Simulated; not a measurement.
**LaZn: one cell under several functionals**

Aim: hold the geometry of LaZn and change the functional (LDA, PBEsol, r²SCAN), with LAPW and PAW, to see how pressure and electronic structure move. Some runs scale the volume too.

Method: DFT, scalar-relativistic, functionals as named in each step.

## 1. The starting structure

The structure is cubic, space group Pm-3m (No. 221). Conventional cell: a = 3.750 Å, b = 3.750 Å, c = 3.750 Å, α = 90.00°, β = 90.00°, γ = 90.00°. La (site symmetry m-3m) has 8 Zn at 3.25 Å as nearest neighbours. Zn (site symmetry m-3m) has 8 La at 3.25 Å as nearest neighbours.

As a file:

```
CELL_PARAMETERS angstrom
3.75000 0.00000 0.00000
0.00000 3.75000 0.00000
0.00000 0.00000 3.75000
ATOMIC_POSITIONS crystal
La 0.50000 0.50000 0.50000
Zn 0.00000 0.00000 0.00000
```

Atoms are numbered in the order of the input: La1, Zn2.

## 2. LDA, LAPW

input.yaml

```yaml
crystal:
  lattice:
    - [3.75, 0.0, 0.0]
    - [0.0, 3.75, 0.0]
    - [0.0, 0.0, 3.75]
  atoms:
    - { symbol: La, position: [0.5, 0.5, 0.5] }
    - { symbol: Zn, position: [0.0, 0.0, 0.0] }
kpoints:
  mp_grid: { grid: [11, 11, 11] }
  band_path:
    path:
      - [0.0, 0.0, 0.0]
      - [0.0, 0.5, 0.0]
      - [0.5, 0.5, 0.0]
      - [0.0, 0.0, 0.0]
      - [0.5, 0.5, 0.5]
      - [0.0, 0.5, 0.0]
      - [0.5, 0.5, 0.5]
      - [0.5, 0.5, 0.0]
    npoints: 5
scf:
  occupations: { method: fermi_dirac, width: 0.05 }
hamiltonian:
  xc: lda
  pseudopotentials: { kind: all_electron, lapw: { basis_error: 0.00025 } }
output:
  forces: true
  stress: true
  eigenvalues: true
```

Output (excerpt; [...] marks lines left out):

```text
LAPW: plane waves up to 6.984 Å⁻¹, error target 2.5e-4 eV per atom; small_component_spin mean_spin; Zn in spheres of 1.643 Å, 20 of its electrons in bands, Dirac shells []; La in spheres of 1.604 Å, 29 of its electrons in bands, Dirac shells []
[...]
Pseudopotentials: kind: all_electron
Pseudopotential: La, LAPW, valence charge 29, Koelling and Harmon's equation, gaussian nucleus
Pseudopotential: Zn, LAPW, valence charge 20, Koelling and Harmon's equation, gaussian nucleus
Functional definition: SPW92
[...]
Crystal: 2 atoms, lattice volume = 52.734 Å³
Basis set: ecut = 185.84255477284842 eV, 305 PW (Γ), exchange–correlation at level 2
Bands: 30, of which v1, the nominal top of the filled ones, is band 25 counted from 1 (24 counted from 0)
Symmetry: 48 space group operations
Space group: Pm-3m (ITA 221), of the structure as read, at distance tolerance 3.8e-5 Å
k-points: 56 of 1331
[...]
SCF iter   1: F=—  HF=-279735.566855 eV  |F-HF|=—  |Δ(HF+E_count)|=         —  Δρ=9.04e-3  dr2=7.84e-2  ethr=1.60e-4  ⟨swp⟩=3.0  Hψ=11029  notcnv=0
[...]
the basis was enlarged: its passes take 70.8 KiB over the memory plan, 1 of 1 planned eigensolver slots
[...]
SCF iter  10: F=-279735.281330 eV  HF=-279735.281330 eV  |F-HF|=3.27e-8  |Δ(HF+E_count)|=   1.82e-8  Δρ=3.96e-6  dr2=1.85e-8  ethr=2.51e-10  ⟨swp⟩=2.0  Hψ=5377  notcnv=0
[...]
NSCF: frozen V_eff on 36 k-points
SCF converged after 10 iterations
Free energy (F): -279735.281330 eV
[...]
E sigma→0 (E₀):  -279735.273435 eV
Entropy (-TS):   -0.015790 eV (-7.895 meV/atom)
Fermi energy:    13.431795 eV
[...]
--- Forces (eV/Å), atoms counted from 1 ---
  atom   1  La    -0.00000000     0.00000000     0.00000000
  atom   2  Zn    -0.00000000    -0.00000000     0.00000000
[...]
--- Stress (GPa, compression-positive) ---
       -4.170661       0.000000       0.000000
        0.000000      -4.170661      -0.000000
        0.000000      -0.000000      -4.170661
  P = ⅓ Tr σ = -4.1707 GPa (-41.707 kbar)
--- Band table (eV; the first three rows and the last of 56) ---
[...]
```

It took 24 s on 1 thread, shared host.

Read from it: pressure -4.17 GPa; no gap.

## 3. LDA, PAW

Changes to input.yaml since step 2:

```diff
@@ -25,3 +25,3 @@
   xc: lda
-  pseudopotentials: { kind: all_electron, lapw: { basis_error: 0.00025 } }
+  pseudopotentials: { kind: paw }
 output:
@@ -30 +30,2 @@
   eigenvalues: true
+  efg: { contact_densities: true }
```

Output (excerpt; [...] marks lines left out):

```text
La: output.efg is read without spin–orbit coupling, which moves field gradients at and beside such atoms by some per cent and up to a factor of two; PAW files take it under magnetization.noncollinear and magnetization.spin_orbit
[...]
Pseudopotentials: kind: paw
Pseudopotential: La, paw, valence charge 11, recommended cutoff 420 eV (normal)
Pseudopotential: Zn, paw, valence charge 12, recommended cutoff 420 eV (normal)
[... 1 set-up line as earlier in the session ...]
[...]
Crystal: 2 atoms, lattice volume = 52.734 Å³
Basis set: ecut = 420 eV, 1021 PW (Γ)
Bands: 16, of which v1, the nominal top of the filled ones, is band 12 counted from 1 (11 counted from 0)
[... 2 set-up lines as earlier in the session ...]
k-points: 56 of 1331
[...]
--- Forces (eV/Å), atoms counted from 1 ---
  atom   1  La     0.00000000     0.00000000     0.00000000
  atom   2  Zn     0.00000000     0.00000000     0.00000000
[...]
--- Stress (GPa, compression-positive) ---
       -4.185811      -0.000000       0.000000
       -0.000000      -4.185811       0.000000
        0.000000       0.000000      -4.185811
  P = ⅓ Tr σ = -4.1858 GPa (-41.858 kbar)
--- PAW observables at the nuclei: V_zz in 10²¹ V/m², potentials from the cell's mean, atoms counted from 1 ---
  atom   1  La V_zz =    +0.000000   η = 0.0000   by run symmetry: forbidden
            electrostatic potential = -9876.027936 V   contact ρ = 2238465.019753 e/Å³
  atom   2  Zn V_zz =    +0.000000   η = 0.0000   by run symmetry: forbidden
            electrostatic potential = -3946.740765 V   contact ρ = 165772.343560 e/Å³
--- Band table (eV; the first three rows and the last of 56) ---
  k-point 0: bands = ["-22.3648", "-5.6600", "-5.6600", "-5.6600", "3.3742", "3.3742", "3.5074", "3.5074", "3.5074", "4.3930", "10.0765", "10.0765", "12.0686", "12.0686", "12.0686", "12.1998"]
[...]
```

Run time: 6.8 s. Hardware: 1 thread, shared host.

Read from it: pressure -4.19 GPa; no gap.

## 4. LDA, LAPW, volume × 0.96

input.yaml

```yaml
crystal:
  lattice:
    - [3.6993181115, 0.0, 0.0]
    - [0.0, 3.6993181115, 0.0]
    - [0.0, 0.0, 3.6993181115]
  atoms:
    - { symbol: La, position: [0.5, 0.5, 0.5] }
    - { symbol: Zn, position: [0.0, 0.0, 0.0] }
kpoints:
  mp_grid: { grid: [11, 11, 11] }
scf:
  occupations: { method: fermi_dirac, width: 0.05 }
hamiltonian:
  xc: lda
  pseudopotentials: { kind: all_electron, lapw: { basis_error: 0.00025 } }
output:
  forces: true
  stress: true
  eigenvalues: true
```

Output (excerpt; [...] marks lines left out):

```text
LAPW: plane waves up to 7.092 Å⁻¹, error target 2.5e-4 eV per atom; small_component_spin mean_spin; Zn in spheres of 1.623 Å, 20 of its electrons in bands, Dirac shells []; La in spheres of 1.581 Å, 29 of its electrons in bands, Dirac shells []
[...]
[... 4 set-up lines as earlier in the session ...]
[...]
Crystal: 2 atoms, lattice volume = 50.625 Å³
Basis set: ecut = 191.64365415875847 eV, 305 PW (Γ), exchange–correlation at level 2
Bands: 30, of which v1, the nominal top of the filled ones, is band 25 counted from 1 (24 counted from 0)
[... 1 set-up line as earlier in the session ...]
Space group: Pm-3m (ITA 221), of the structure as read, at distance tolerance 3.7e-5 Å
k-points: 56 of 1331
[...]
SCF iter   1: F=—  HF=-279735.638066 eV  |F-HF|=—  |Δ(HF+E_count)|=         —  Δρ=9.86e-3  dr2=9.05e-2  ethr=1.85e-4  ⟨swp⟩=2.9  Hψ=10995  notcnv=0
[...]
the basis was enlarged: its passes take 70.8 KiB over the memory plan, 1 of 1 planned eigensolver slots
[...]
SCF iter  10: F=-279735.324813 eV  HF=-279735.324813 eV  |F-HF|=6.34e-9  |Δ(HF+E_count)|=   1.47e-8  Δρ=2.11e-6  dr2=3.24e-9  ethr=1.69e-10  ⟨swp⟩=2.0  Hψ=5374  notcnv=0
[...]
SCF converged after 10 iterations
Free energy (F): -279735.324813 eV
[...]
E sigma→0 (E₀):  -279735.317370 eV
Entropy (-TS):   -0.014886 eV (-7.443 meV/atom)
Fermi energy:    14.085897 eV
[...]
--- Forces (eV/Å), atoms counted from 1 ---
  atom   1  La    -0.00000000     0.00000000     0.00000000
  atom   2  Zn     0.00000000     0.00000000     0.00000000
[...]
--- Stress (GPa, compression-positive) ---
       -2.369233       0.000000       0.000000
        0.000000      -2.369233       0.000000
        0.000000       0.000000      -2.369233
  P = ⅓ Tr σ = -2.3692 GPa (-23.692 kbar)
--- Band table (eV; the first three rows and the last of 56) ---
[...]
```

Run time: 21 s. Hardware: 1 thread, shared host.

Result: pressure -2.37 GPa; no gap.

## 5. LDA, PAW, volume × 0.96

Changes to input.yaml since step 4:

```diff
@@ -14,3 +14,3 @@
   xc: lda
-  pseudopotentials: { kind: all_electron, lapw: { basis_error: 0.00025 } }
+  pseudopotentials: { kind: paw }
 output:
@@ -19 +19,2 @@
   eigenvalues: true
+  efg: { contact_densities: true }
```

Output (excerpt; [...] marks lines left out):

```text
La: output.efg is read without spin–orbit coupling, which moves field gradients at and beside such atoms by some per cent and up to a factor of two; PAW files take it under magnetization.noncollinear and magnetization.spin_orbit
[...]
[... 4 set-up lines as earlier in the session ...]
[...]
Crystal: 2 atoms, lattice volume = 50.625 Å³
Basis set: ecut = 420 eV, 1021 PW (Γ)
Bands: 16, of which v1, the nominal top of the filled ones, is band 12 counted from 1 (11 counted from 0)
[... 2 set-up lines as earlier in the session ...]
k-points: 56 of 1331
[...]
--- Forces (eV/Å), atoms counted from 1 ---
  atom   1  La     0.00000000     0.00000000     0.00000000
  atom   2  Zn     0.00000000     0.00000000     0.00000000
[...]
--- Stress (GPa, compression-positive) ---
       -2.386401       0.000000       0.000000
        0.000000      -2.386401       0.000000
        0.000000       0.000000      -2.386401
  P = ⅓ Tr σ = -2.3864 GPa (-23.864 kbar)
--- PAW observables at the nuclei: V_zz in 10²¹ V/m², potentials from the cell's mean, atoms counted from 1 ---
  atom   1  La V_zz =    +0.000000   η = 0.0000   by run symmetry: forbidden
            electrostatic potential = -9876.835403 V   contact ρ = 2238466.526514 e/Å³
  atom   2  Zn V_zz =    +0.000000   η = 0.0000   by run symmetry: forbidden
            electrostatic potential = -3947.358287 V   contact ρ = 165773.403269 e/Å³
--- Band table (eV; the first three rows and the last of 56) ---
  k-point 0: bands = ["-21.7487", "-5.0153", "-5.0153", "-5.0153", "3.8388", "3.8388", "3.9904", "3.9904", "3.9904", "4.8287", "10.5729", "10.5729", "12.6982", "12.6982", "12.6982", "12.8366"]
[...]
```

Run time: 5.7 s. Hardware: 1 thread, shared host.

In short: pressure -2.39 GPa; no gap.

## 6. PBEsol, LAPW

input.yaml

```yaml
crystal:
  lattice:
    - [3.75, 0.0, 0.0]
    - [0.0, 3.75, 0.0]
    - [0.0, 0.0, 3.75]
  atoms:
    - { symbol: La, position: [0.5, 0.5, 0.5] }
    - { symbol: Zn, position: [0.0, 0.0, 0.0] }
kpoints:
  mp_grid: { grid: [11, 11, 11] }
  band_path:
    path:
      - [0.0, 0.0, 0.0]
      - [0.0, 0.5, 0.0]
      - [0.5, 0.5, 0.0]
      - [0.0, 0.0, 0.0]
      - [0.5, 0.5, 0.5]
      - [0.0, 0.5, 0.0]
      - [0.5, 0.5, 0.5]
      - [0.5, 0.5, 0.0]
    npoints: 5
scf:
  occupations: { method: fermi_dirac, width: 0.05 }
hamiltonian:
  xc: pbesol
  pseudopotentials: { kind: all_electron, lapw: { basis_error: 0.00025 } }
output:
  forces: true
  stress: true
  eigenvalues: true
```

Output (excerpt; [...] marks lines left out):

```text
LAPW: plane waves up to 7.000 Å⁻¹, error target 2.5e-4 eV per atom; small_component_spin mean_spin; Zn in spheres of 1.639 Å, 20 of its electrons in bands, Dirac shells []; La in spheres of 1.608 Å, 29 of its electrons in bands, Dirac shells []
[...]
[... 3 set-up lines as earlier in the session ...]
Functional definition: PBEsol
[...]
Crystal: 2 atoms, lattice volume = 52.734 Å³
Basis set: ecut = 186.70184351804016 eV, 305 PW (Γ), exchange–correlation at level 2
Bands: 30, of which v1, the nominal top of the filled ones, is band 25 counted from 1 (24 counted from 0)
[... 2 set-up lines as earlier in the session ...]
k-points: 56 of 1331
[...]
the basis was enlarged: its passes take 60.5 KiB over the memory plan, 1 of 1 planned eigensolver slots
[...]
SCF iter  10: F=-279854.869892 eV  HF=-279854.869892 eV  |F-HF|=2.82e-8  |Δ(HF+E_count)|=   1.31e-7  Δρ=2.15e-6  dr2=3.30e-9  ethr=1.28e-10  ⟨swp⟩=2.3  Hψ=5392  notcnv=0
[...]
NSCF: frozen V_eff on 36 k-points
SCF converged after 10 iterations
Free energy (F): -279854.869892 eV
[...]
E sigma→0 (E₀):  -279854.862049 eV
Entropy (-TS):   -0.015686 eV (-7.843 meV/atom)
Fermi energy:    13.573048 eV
[...]
--- Forces (eV/Å), atoms counted from 1 ---
  atom   1  La    -0.00000000    -0.00000000     0.00000000
  atom   2  Zn     0.00000000    -0.00000000     0.00000000
[...]
--- Stress (GPa, compression-positive) ---
       -2.331894       0.000000       0.000000
        0.000000      -2.331894      -0.000000
        0.000000      -0.000000      -2.331894
  P = ⅓ Tr σ = -2.3319 GPa (-23.319 kbar)
--- Band table (eV; the first three rows and the last of 56) ---
[...]
```

Wall time 24 s (1 thread, shared host).

This run gives: pressure -2.33 GPa; no gap.

## 7. PBEsol, PAW

Changes to input.yaml since step 6:

```diff
@@ -25,3 +25,3 @@
   xc: pbesol
-  pseudopotentials: { kind: all_electron, lapw: { basis_error: 0.00025 } }
+  pseudopotentials: { kind: paw }
 output:
@@ -30 +30,2 @@
   eigenvalues: true
+  efg: { contact_densities: true }
```

Output (excerpt; [...] marks lines left out):

```text
La: output.efg is read without spin–orbit coupling, which moves field gradients at and beside such atoms by some per cent and up to a factor of two; PAW files take it under magnetization.noncollinear and magnetization.spin_orbit
[...]
[... 4 set-up lines as earlier in the session ...]
[...]
Crystal: 2 atoms, lattice volume = 52.734 Å³
Basis set: ecut = 420 eV, 1021 PW (Γ), exchange–correlation on 54×54×54 points (8 copies of the dense FFT grid, shifted against one another)
Bands: 16, of which v1, the nominal top of the filled ones, is band 12 counted from 1 (11 counted from 0)
[... 2 set-up lines as earlier in the session ...]
k-points: 56 of 1331
[...]
--- Forces (eV/Å), atoms counted from 1 ---
  atom   1  La     0.00000000    -0.00000000    -0.00000000
  atom   2  Zn     0.00000000    -0.00000000     0.00000000
[...]
--- Stress (GPa, compression-positive) ---
       -2.350020       0.000000       0.000000
        0.000000      -2.350020       0.000000
        0.000000       0.000000      -2.350020
  P = ⅓ Tr σ = -2.3500 GPa (-23.500 kbar)
--- PAW observables at the nuclei: V_zz in 10²¹ V/m², potentials from the cell's mean, atoms counted from 1 ---
  atom   1  La V_zz =    -0.000000   η = 0.0000   by run symmetry: forbidden
            electrostatic potential = -9875.740241 V   contact ρ = 2244051.466328 e/Å³
  atom   2  Zn V_zz =    +0.000000   η = 0.0000   by run symmetry: forbidden
            electrostatic potential = -3946.630098 V   contact ρ = 166297.081024 e/Å³
--- Band table (eV; the first three rows and the last of 56) ---
  k-point 0: bands = ["-22.1569", "-5.4960", "-5.4960", "-5.4960", "3.6260", "3.6260", "3.7655", "3.7655", "3.7655", "4.5677", "10.2176", "10.2176", "12.3112", "12.3112", "12.3112", "12.4523"]
[...]
```

Wall time 7.1 s (1 thread, shared host).

In short: pressure -2.35 GPa; no gap.

## 8. PBEsol, LAPW, volume × 1.04

input.yaml

```yaml
crystal:
  lattice:
    - [3.7993477643, 0.0, 0.0]
    - [0.0, 3.7993477643, 0.0]
    - [0.0, 0.0, 3.7993477643]
  atoms:
    - { symbol: La, position: [0.5, 0.5, 0.5] }
    - { symbol: Zn, position: [0.0, 0.0, 0.0] }
kpoints:
  mp_grid: { grid: [11, 11, 11] }
scf:
  occupations: { method: fermi_dirac, width: 0.05 }
hamiltonian:
  xc: pbesol
  pseudopotentials: { kind: all_electron, lapw: { basis_error: 0.00025 } }
output:
  forces: true
  stress: true
  eigenvalues: true
```

Output (excerpt; [...] marks lines left out):

```text
LAPW: plane waves up to 6.900 Å⁻¹, error target 2.5e-4 eV per atom; small_component_spin mean_spin; Zn in spheres of 1.659 Å, 20 of its electrons in bands, Dirac shells []; La in spheres of 1.632 Å, 29 of its electrons in bands, Dirac shells []
[...]
[... 4 set-up lines as earlier in the session ...]
[...]
Crystal: 2 atoms, lattice volume = 54.844 Å³
Basis set: ecut = 181.41656876435096 eV, 305 PW (Γ), exchange–correlation at level 2
Bands: 30, of which v1, the nominal top of the filled ones, is band 25 counted from 1 (24 counted from 0)
[... 2 set-up lines as earlier in the session ...]
k-points: 56 of 1331
[...]
SCF iter   1: F=—  HF=-279855.111838 eV  |F-HF|=—  |Δ(HF+E_count)|=         —  Δρ=9.43e-3  dr2=8.91e-2  ethr=1.83e-4  ⟨swp⟩=2.9  Hψ=10947  notcnv=0
[...]
the basis was enlarged: its passes take 60.8 KiB over the memory plan, 1 of 1 planned eigensolver slots
[...]
SCF iter  10: F=-279854.828545 eV  HF=-279854.828546 eV  |F-HF|=6.49e-8  |Δ(HF+E_count)|=   1.36e-7  Δρ=4.06e-6  dr2=1.90e-8  ethr=2.37e-10  ⟨swp⟩=2.0  Hψ=5379  notcnv=0
[...]
SCF converged after 10 iterations
Free energy (F): -279854.828545 eV
[...]
E sigma→0 (E₀):  -279854.820167 eV
Entropy (-TS):   -0.016757 eV (-8.378 meV/atom)
Fermi energy:    12.967903 eV
[...]
--- Forces (eV/Å), atoms counted from 1 ---
  atom   1  La    -0.00000000     0.00000000     0.00000000
  atom   2  Zn    -0.00000000    -0.00000000     0.00000000
[...]
--- Stress (GPa, compression-positive) ---
       -3.894230       0.000000       0.000000
        0.000000      -3.894230       0.000000
        0.000000       0.000000      -3.894230
  P = ⅓ Tr σ = -3.8942 GPa (-38.942 kbar)
--- Band table (eV; the first three rows and the last of 56) ---
[...]
```

Wall time 21 s (1 thread, shared host).

Result: pressure -3.89 GPa; no gap.

## 9. PBEsol, PAW, volume × 1.04

Changes to input.yaml since step 8:

```diff
@@ -14,3 +14,3 @@
   xc: pbesol
-  pseudopotentials: { kind: all_electron, lapw: { basis_error: 0.00025 } }
+  pseudopotentials: { kind: paw }
 output:
@@ -19 +19,2 @@
   eigenvalues: true
+  efg: { contact_densities: true }
```

Output (excerpt; [...] marks lines left out):

```text
La: output.efg is read without spin–orbit coupling, which moves field gradients at and beside such atoms by some per cent and up to a factor of two; PAW files take it under magnetization.noncollinear and magnetization.spin_orbit
[...]
[... 4 set-up lines as earlier in the session ...]
[...]
Crystal: 2 atoms, lattice volume = 54.844 Å³
Basis set: ecut = 420 eV, 1045 PW (Γ), exchange–correlation on 54×54×54 points (8 copies of the dense FFT grid, shifted against one another)
Bands: 16, of which v1, the nominal top of the filled ones, is band 12 counted from 1 (11 counted from 0)
[... 2 set-up lines as earlier in the session ...]
k-points: 56 of 1331
[...]
--- Forces (eV/Å), atoms counted from 1 ---
  atom   1  La     0.00000000    -0.00000000     0.00000000
  atom   2  Zn     0.00000000    -0.00000000    -0.00000000
[...]
--- Stress (GPa, compression-positive) ---
       -3.910163       0.000000       0.000000
        0.000000      -3.910163       0.000000
        0.000000       0.000000      -3.910163
  P = ⅓ Tr σ = -3.9102 GPa (-39.102 kbar)
--- PAW observables at the nuclei: V_zz in 10²¹ V/m², potentials from the cell's mean, atoms counted from 1 ---
  atom   1  La V_zz =    -0.000000   η = 0.0000   by run symmetry: forbidden
            electrostatic potential = -9874.992364 V   contact ρ = 2244049.929995 e/Å³
  atom   2  Zn V_zz =    -0.000000   η = 0.0000   by run symmetry: forbidden
            electrostatic potential = -3946.056496 V   contact ρ = 166296.106261 e/Å³
--- Band table (eV; the first three rows and the last of 56) ---
  k-point 0: bands = ["-22.7365", "-6.0987", "-6.0987", "-6.0987", "3.1912", "3.1912", "3.3145", "3.3145", "3.3145", "4.1699", "9.7582", "9.7582", "11.7251", "11.7251", "11.7251", "11.8580"]
[...]
```

It took 6.3 s on 1 thread, shared host.

This run gives: pressure -3.91 GPa; no gap.

## 10. r²SCAN, LAPW

input.yaml

```yaml
crystal:
  lattice:
    - [3.75, 0.0, 0.0]
    - [0.0, 3.75, 0.0]
    - [0.0, 0.0, 3.75]
  atoms:
    - { symbol: La, position: [0.5, 0.5, 0.5] }
    - { symbol: Zn, position: [0.0, 0.0, 0.0] }
kpoints:
  mp_grid: { grid: [11, 11, 11] }
  band_path:
    path:
      - [0.0, 0.0, 0.0]
      - [0.0, 0.5, 0.0]
      - [0.5, 0.5, 0.0]
      - [0.0, 0.0, 0.0]
      - [0.5, 0.5, 0.5]
      - [0.0, 0.5, 0.0]
      - [0.5, 0.5, 0.5]
      - [0.5, 0.5, 0.0]
    npoints: 5
scf:
  occupations: { method: fermi_dirac, width: 0.05 }
hamiltonian:
  xc: r2scan
  pseudopotentials: { kind: all_electron, lapw: { basis_error: 0.00025 } }
output:
  forces: true
  stress: true
  eigenvalues: true
```

Output (excerpt; [...] marks lines left out):

```text
LAPW: plane waves up to 6.997 Å⁻¹, error target 2.5e-4 eV per atom; small_component_spin mean_spin; Zn in spheres of 1.640 Å, 20 of its electrons in bands, Dirac shells []; La in spheres of 1.608 Å, 29 of its electrons in bands, Dirac shells []
[...]
[... 3 set-up lines as earlier in the session ...]
Functional definition: r2SCAN
[...]
Crystal: 2 atoms, lattice volume = 52.734 Å³
Basis set: ecut = 186.52917868172514 eV, 305 PW (Γ), exchange–correlation at level 3
Bands: 30, of which v1, the nominal top of the filled ones, is band 25 counted from 1 (24 counted from 0)
[... 2 set-up lines as earlier in the session ...]
k-points: 56 of 1331
[...]
the basis was enlarged: its passes take 4.4 MiB over the memory plan, 1 of 1 planned eigensolver slots
[...]
SCF iter  10: F=-280018.909422 eV  HF=-280018.909422 eV  |F-HF|=1.98e-9  |Δ(HF+E_count)|=   3.90e-7  Δρ=3.80e-6  dr2=1.70e-8  dr2_τ=1.97e-8  ethr=1.16e-9  ⟨swp⟩=3.0  Hψ=5518  notcnv=0
[...]
NSCF: frozen V_eff on 36 k-points
SCF converged after 10 iterations
Free energy (F): -280018.909422 eV
[...]
E sigma→0 (E₀):  -280018.900732 eV
Entropy (-TS):   -0.017379 eV (-8.689 meV/atom)
Fermi energy:    13.779787 eV
[...]
--- Forces (eV/Å), atoms counted from 1 ---
  atom   1  La    -0.00000000     0.00000000     0.00000000
  atom   2  Zn    -0.00000000     0.00000000    -0.00000000
[...]
--- Stress (GPa, compression-positive) ---
        0.168906       0.000000       0.000000
        0.000000       0.168906       0.000000
        0.000000       0.000000       0.168906
  P = ⅓ Tr σ = 0.1689 GPa (1.689 kbar)
--- Band table (eV; the first three rows and the last of 56) ---
[...]
```

It took 30 s on 1 thread, shared host.

Result: pressure 0.17 GPa; no gap.

(Continued in part 2 of 2.)
